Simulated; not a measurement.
EuZn2As2:

```xyz
5
Lattice="4.2070 0.0000 0.0000 -2.1035 3.6434 0.0000 0.0000 0.0000 7.0876" Properties=species:S:1:pos:R:3 pbc="T T T"
Eu    0.0000    0.0000    0.0000
As    0.0000    2.4289    1.8920
As    2.1035    1.2145    5.1956
Zn    0.0000    2.4289    4.4829
Zn    2.1035    1.2145    2.6047
```

The cell is a database's computed one.

| Quantity | Value |
| --- | --- |
| Program | unnamed code |
| Task | relaxation of cell and atoms |
| Functional | PBE |
| Potentials or basis | built-in PAW |
| Cutoff | 420 eV (not typed: the program's choice for these potentials) |
| k mesh | 5 × 5 × 3 |
| Occupations | fermi-dirac, width 0.05 eV |
| Spin | collinear spin, ferromagnetic start |
| Starting moments | [7.0, 0.0, 0.0, 0.0, 0.0] μB |

At the start: volume 21.73 Å³/atom.

Question: Where does the relaxation end?

Answer: It ends after 5 steps and the volume is 22.10 Å³/atom (+1.7 %); space group P-3m1 (No. 164, to 0.05 Å); moment 6.92 μB per cell.

The path:
```tsv
step	energy change (eV)	largest force (eV/Å)	volume (Å³)
1	0.0000	0.1778	108.64
2	-0.0207	0.0336	110.17
3	-0.0211	0.0196	110.55
4	-0.0212	0.0056	110.50
5	-0.0221	0.0058	110.50
```

Final structure:
```
CELL_PARAMETERS angstrom
4.26801 0.00000 0.00000
-2.13400 3.69620 0.00000
0.00000 0.00000 7.00474
ATOMIC_POSITIONS crystal
Eu 0.00000 0.00000 0.00000
As 0.33333 0.66667 0.26349
As 0.66667 0.33333 0.73651
Zn 0.33333 0.66667 0.63530
Zn 0.66667 0.33333 0.36470
```

Caveat: the plane-wave basis is chosen anew once the cell has moved, so the energies of steps on either side of that aren't comparable; a cell with one magnetic atom can't hold antiferromagnetic order, which such compounds often take; without U or exact exchange the f levels are misplaced, which can close gaps and shift moments and volumes.

The PBE cell relaxation behind this (5 atoms in its input) needed 24 s of wall time on 2 threads of Arm Neoverse V2, with a peak memory of 0.5 GiB. Command: `dft run input.yaml --threads 2 --pin off --max-ram 5632MiB --backend cpu --events-out ev --progress --plain --runs-dir out`. The host was shared, and the program was a development build.
